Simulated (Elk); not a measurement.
NaVSe2 (R-3m): Fourier components of the computed spin density

```yaml
crystal:
  lattice:
    - [1.88153, 1.08630, 6.77054]
    - [-1.88153, 1.08630, 6.77054]
    - [0.00000, -2.17260, 6.77054]
  atoms:
    - { symbol: Na, position: [0.50000, 0.50000, 0.50000] }
    - { symbol: V, position: [0.00000, 0.00000, 0.00000] }
    - { symbol: Se, position: [0.26389, 0.26389, 0.26389] }
    - { symbol: Se, position: [0.73611, 0.73611, 0.73611] }
```

The geometry is a structure from the Materials Project, held fixed and not relaxed.

Settings: LDA, 8×8×8 k mesh, Fermi–Dirac smearing of 0.05 eV. Elk is version 11.2.3 with local patches, all-electron APW+lo. Site moments are integrated in spheres about the atoms. Seed fields start moments on V2↑.

Site moments (μB): Na1 0.00, V2 1.84, Se3 -0.06, Se4 -0.06. Cell moment 2.00 μB.

F_M is the Fourier component of the spin density over the cell (no orbital part, no thermal factor), F_c that of the electron density; indices refer to the reciprocal vectors of the cell shown.

```tsv
h k l	equivalent reflections	sin θ/λ (1/Å)	size of F_M (μB/cell)	size of F_c (e/cell)
0 0 0	1	0.000	2.000	102.00
-1 -1 -1	2	0.074	?	28.26
2 2 2	2	0.148	1.542	23.17
1 0 0	6	0.155	1.445	4.57
-1 -1 0	6	0.161	1.455	29.59
-1 -2 -1	6	0.182	1.139	78.36
2 1 2	6	0.197	1.169	14.24
3 3 3	2	0.222	1.005	28.66
-2 -3 -2	6	0.231	0.821	37.56
-3 -2 -3	6	0.250	0.811	61.16
0 1 -1	6	0.266	0.743	70.99
-1 -2 0	12	0.276	0.674	19.81
-3 -4 -3	6	0.290	0.590	9.01
-4 -4 -4	2	0.295	0.639	44.23
-1 -2 -3	12	0.304	0.541	?
-1 1 -1	6	0.308	0.575	2.93
0 2 0	6	0.311	0.513	24.70
3 4 4	6	0.311	0.559	44.41
0 -2 -2	6	0.322	0.568	62.13
-1 -1 -3	6	0.331	0.429	11.90
-4 -2 -3	12	0.346	0.414	24.17
-3 -1 -3	6	0.352	0.471	31.31
-5 -4 -4	6	0.355	0.407	32.50
-2 -2 -4	6	0.365	0.305	50.95
5 5 5	2	0.369	0.433	47.13
-5 -5 -4	6	0.377	?	3.50
```

What belongs in the row "-5 -5 -4", column "size of F_M (μB/cell)"?

0.382.

Fill in "size of F_c (e/cell)" for the row "-1 -2 -3".

19.36.

Give the missing entry: row "-1 -1 -1", column "size of F_M (μB/cell)".

1.893.

One atom carries nearly all of the moment. What form factor |F_M|/|F_M(000)| does (-1 -2 -1) give?

0.57 at sin θ/λ = 0.182 1/Å.

Elk makes no search for lower states. These are results for the start and cell typed. The real compound can order otherwise, in a larger cell, or not at all, since semilocal functionals without spin fluctuations often overstate magnetism; near a collapse of the moment, mesh and smearing move it by tens of per cent.

The Elk run behind this (4 atoms in its input) took 4.9 min (wall time) on 2 threads of Arm Neoverse V2. The command was `OMP_NUM_THREADS=2 elk`. The host was shared with other jobs, which can slow a run.
